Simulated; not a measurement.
Crystal: PbClF (Matlockite).

```xyz
6
Lattice="4.1060 0.0000 0.0000 0.0000 4.1060 0.0000 0.0000 0.0000 7.2300" Properties=species:S:1:pos:R:3 pbc="T T T"
Pb    2.0530    0.0000    5.7840
Pb    0.0000    2.0530    1.4460
Cl    2.0530    0.0000    2.5305
Cl    0.0000    2.0530    4.6995
F     2.0530    2.0530    0.0000
F     0.0000    0.0000    0.0000
```

Below is the output of the program for this cell. Logs are shortened: lines on timing, memory, paths and dates and some standing lists are left out, and cuts for length are marked.

```text
Warning: RAYON_NUM_THREADS=2 ignored (pool sized by the plan → 2); use --threads N
scf.n_extra_bands = 15 over 28 filled bands (N_el = 56.0): the run solves 43 bands
Engine: dft, x86_64-unknown-linux-gnu
Pseudopotentials: kind: paw
Pseudopotential: Pb, paw, valence charge 14, recommended cutoff 500 eV (meta_gga), Pb.paw
Pseudopotential: Cl, paw, valence charge 7, recommended cutoff 500 eV (meta_gga), Cl.paw
Pseudopotential: F, paw, valence charge 7, recommended cutoff 500 eV (meta_gga), F.paw
Functional definition: r2SCAN
  parameter k0 = 0.174
  parameter k1 = 0.065
  parameter a1 = 4.9479
  exchange = r2scan_x(k0 = k0, k1 = k1, a1 = a1)
  correlation = r2scan_c
Crystal: 6 atoms, lattice volume = 121.892 Å³
Basis set: ecut = 500 eV, 3115 PW (Γ), exchange–correlation on 120×120×216 points (64 copies of the dense FFT grid, shifted against one another)
Bands: 43, of which v1, the nominal top of the filled ones, is band 28 counted from 1 (27 counted from 0)
Symmetry: 16 space group operations
Space group: P4/nmm (ITA 129), of the structure as read, at distance tolerance 5.0e-5 Å
k-points: 30 of 196
Non-local potential: Pb, projectors of the file, l = 0: 2, l = 1: 2, l = 2: 2, l = 3: 2
Non-local potential: Cl, projectors of the file, l = 0: 2, l = 1: 2, l = 2: 2
Non-local potential: F, projectors of the file, l = 0: 2, l = 1: 2, l = 2: 1
PAW form: soft (Blöchl's): semilocal exchange-correlation on the pseudo side does not see the compensation charge
PAW frozen core: Pb, regenerated for the run's functional (the file was generated under x = pbe(κ = 0.804, μ = 0.2195149727645171), c = pbe(β = 0.06672455060314922))
[... 24 lines left out ...]
Fermi energy:    7.332322 eV
--- Per-component energies (eV) ---
  E_band       = -235.638941
  E_kinetic    = 1308.841193
  E_local      = -4209.237391  (includes V_loc(G=0)·N_el)
  E_nonlocal   = 904.186084
  E_hartree    = 1651.382404
  E_xc         = -786.596869
  E_vxc        = -794.411713  (∫ρ·V_xc dr)
  E_paw        = -22596.712613  (= ΣΔE_a)
  E_vpaw       = -799.244478  (= ΣTr[D̂ρ^β])
  E_aug_tail   = 0.002110  (compensation charges beyond the density's cutoff)
  E_vtau       = 51.456284  (kinetic-family band-sum trace: ∫τ·v_τ [+ j·A + Jᵃ·Aᵃ] dr)
  E_ewald      = -3908.115197
  E_core_change = 1.595408  (= ΣΔE_core)
  E_smearing   = -0.000000  (= −TS)
  E_closure    = 0.000000  (closes the sum)
  Σ components = -27634.654871   (vs F -27634.654871, Δ=0.00e0)
--- Forces (eV/Å), atoms counted from 1 ---
  atom   1  Pb    -0.00000000     0.00000000    -0.33164259
  atom   2  Pb     0.00000000     0.00000000     0.33164259
  atom   3  Cl     0.00000000     0.00000000    -0.03981546
  atom   4  Cl    -0.00000000     0.00000000     0.03981546
  atom   5  F     -0.00000000     0.00000000     0.00000000
  atom   6  F      0.00000000     0.00000000    -0.00000000
  max |Σ_I F_I| component: 6.94e-18 eV/Å
--- Stress (GPa, compression-positive) ---
        0.637576      -0.000000      -0.000000
       -0.000000       0.637576       0.000000
       -0.000000       0.000000       0.914784
  P = ⅓ Tr σ = 0.7300 GPa (7.300 kbar)
--- Band table (eV; the first three rows and the last of 30) ---
  k-point 0: bands = ["-17.9042", "-17.4926", "-10.2739", "-10.2535", "-10.2359", "-10.2359", "-10.2130", "-10.1765", "-10.1765", "-10.1763", "-10.1610", "-10.1061", "-8.6006", "-8.0789", "-1.4316", "0.3026", "1.0618", "1.0618", "2.2401", "2.5289", "2.5289", "3.4041", "3.5474", "3.8990", "3.8990", "4.3886", "4.3886", "5.0561", "10.1616", "11.2795", "12.4685", "12.4685", "13.3769", "13.3769", "13.4423", "15.6704", "16.4347", "16.9120", "17.7403", "17.7403", "18.3194", "19.3790", "19.9724"]
  k-point 1: bands = ["-17.9041", "-17.4926", "-10.2639", "-10.2537", "-10.2346", "-10.2346", "-10.2204", "-10.1779", "-10.1779", "-10.1761", "-10.1612", "-10.1058", "-8.6109", "-8.0752", "-1.3015", "0.0527", "1.0745", "1.0745", "2.2400", "2.5281", "2.5281", "3.2223", "3.7894", "3.7894", "3.9444", "4.4883", "4.4883", "5.2122", "9.6340", "11.0590", "12.5884", "12.5884", "13.2435", "13.2435", "13.5395", "15.4453", "16.8883", "17.7361", "17.7361", "17.7988", "18.3516", "19.6629", "19.8230"]
  k-point 2: bands = ["-17.9041", "-17.4926", "-10.2540", "-10.2445", "-10.2372", "-10.2333", "-10.2333", "-10.1793", "-10.1793", "-10.1759", "-10.1614", "-10.1056", "-8.6211", "-8.0717", "-1.1176", "-0.2369", "1.0874", "1.0874", "2.2398", "2.5273", "2.5273", "3.1373", "3.7041", "3.7041", "4.2636", "4.5635", "4.5635", "5.3593", "9.1808", "10.7912", "12.8210", "12.8210", "12.9972", "12.9972", "13.6573", "15.2109", "17.3334", "17.7326", "17.7326", "18.3875", "19.4828", "19.6893", "19.7464"]
  k-point 29: bands = ["-17.6928", "-17.6724", "-10.2907", "-10.2886", "-10.2003", "-10.1915", "-10.1878", "-10.1832", "-10.1694", "-10.1628", "-10.1045", "-10.0925", "-8.0130", "-7.9830", "-1.5270", "-1.4735", "1.0553", "1.1194", "2.5290", "2.6282", "2.7518", "2.8158", "3.3201", "3.5097", "3.6543", "4.0327", "4.3508", "4.3863", "10.5178", "11.0367", "11.7641", "12.0448", "12.6679", "12.7029", "15.8953", "15.9943", "18.3170", "18.3487", "19.2792", "19.5300", "20.6386", "20.9143", "21.0870"]
```

Write the input and the command behind it.

Band structure with r2SCAN, no spin polarisation. The files as run (others can give the same):

input.yaml
```yaml
crystal:
  lattice:
    - [4.106, 0.0, 0.0]
    - [0.0, 4.106, 0.0]
    - [0.0, 0.0, 7.23]
  atoms:
    - { symbol: Pb, position: [0.5, 0.0, 0.8] }
    - { symbol: Pb, position: [0.0, 0.5, 0.2] }
    - { symbol: Cl, position: [0.5, 0.0, 0.35] }
    - { symbol: Cl, position: [0.0, 0.5, 0.65] }
    - { symbol: F, position: [0.5, 0.5, 0.0] }
    - { symbol: F, position: [0.0, 0.0, 0.0] }
hamiltonian:
  xc: r2scan
  pseudopotentials: { kind: paw }
kpoints:
  mp_grid: { grid: [7, 7, 4] }
  band_path:
    path:
      - [[0.0, 0.0, 0.0], [0.0, 0.5, 0.0], [0.5, 0.5, 0.0], [0.0, 0.0, 0.0], [0.0, 0.0, 0.5], [0.0, 0.5, 0.5], [0.5, 0.5, 0.5], [0.0, 0.0, 0.5]]
      - [[0.0, 0.5, 0.0], [0.0, 0.5, 0.5]]
      - [[0.5, 0.5, 0.0], [0.5, 0.5, 0.5]]
    npoints: 14
scf:
  occupations: { method: fermi_dirac, width: 0.05 }
  n_extra_bands: 15
output:
  forces: true
  stress: true
  eigenvalues: true
  fatbands: true
  write_density: true
  write_potential: true
  elf: true
  volumetric_format: npy
```

Potentials or basis: built-in PAW.
The run is started by
```sh
$ dft run input.yaml --threads 2 --pin off --max-ram 5632MiB --backend cpu --events-out ev --progress --plain --runs-dir out
```

Caveat: spin-orbit coupling is left out, which as a rule narrows the gap of such compounds by several tenths of an eV; the PAW data sets come from PBE, with cores solved anew for the run's functional, which leaves a small shift of forces and pressure.

Timing: the r2SCAN band structure behind this (6 atoms in its input) took 70 s (wall time) on 2 threads of Intel Xeon at 2.5 GHz (Skylake/Cascade Lake), with a peak memory of 0.86 GiB. The host was shared with other jobs. The program was a development build.
